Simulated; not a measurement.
**WO₃: O-17 NMR of the central transition**

Cell: a Materials Project structure (computed, not necessarily an observed phase).

Space group P4/ncc:1 (No. 130); a = 5.2366, c = 7.8992 Å.

| site | Wyckoff | site symmetry | x | y | z |
| --- | --- | --- | --- | --- | --- |
| W | 4c | 4.. | 0.0000 | 0.5000 | 0.2167 |
| O5 | 8f | ..2 | 0.2970 | 0.2970 | 0.7500 |
| O13 | 4c | 4.. | 0.0000 | 0.5000 | 0.9942 |

One atom of each set is listed.

Level of theory: DFT, PBE, plane waves and PAW, scalar-relativistic, 420 eV cutoff, Γ-centred 4×4×3 k-points, Fermi–Dirac smearing 0.02 eV.

O-17 has I = 5/2 and Q = -25.58 mb (Pyykkö 2018); at 18.8 T its Larmor frequency is ν₀ = 108.6 MHz. Only the quadrupole interaction is simulated: positions count from each site's isotropic chemical shift, and J coupling is left out, as are shift anisotropy and dipolar coupling, which fast spinning averages.

**Question.** Give C_Q, η, the quadrupolar product P_Q = |C_Q|(1 + η²/3)^½, the second-order isotropic shift and the breadth of the pattern (fast magic-angle spinning) for each O site.

**Answer.** 

```tsv
site	first shell	C_Q (MHz)	η	P_Q (MHz)	δ_QIS (ppm)	breadth (kHz)
O5	2 W at 1.90 Å, angle 159°	-2.79	0.46	2.89	-4.24	1.07
O13	2 W at 1.76–2.19 Å, angle 180°	-1.09	0.00	1.09	-0.605	0.141
```

δ_QIS = −(ν_Q²/30ν₀²)[I(I+1) − 3/4](1 + η²/3) × 10⁶ ppm with ν_Q = 3|C_Q|/[2I(2I−1)]; it falls as 1/B₀² in ppm, and the breadth as 1/B₀ in kHz.

An axis of threefold or higher order runs through O13, so V_zz lies along it and η is zero.

Without spin–orbit coupling the gradients at and beside W can be off by some per cent, at some sites by more.

Time and hardware: the run behind this (16 atoms in its input) took 19 s of wall time on one thread of Arm Neoverse V1. Launch command: `dft run input.yaml --threads 1 --pin off --max-ram 2560MiB --backend cpu --events-out ev --progress --plain --runs-dir out`. The host was shared, so the time is rough. The program was a development build.
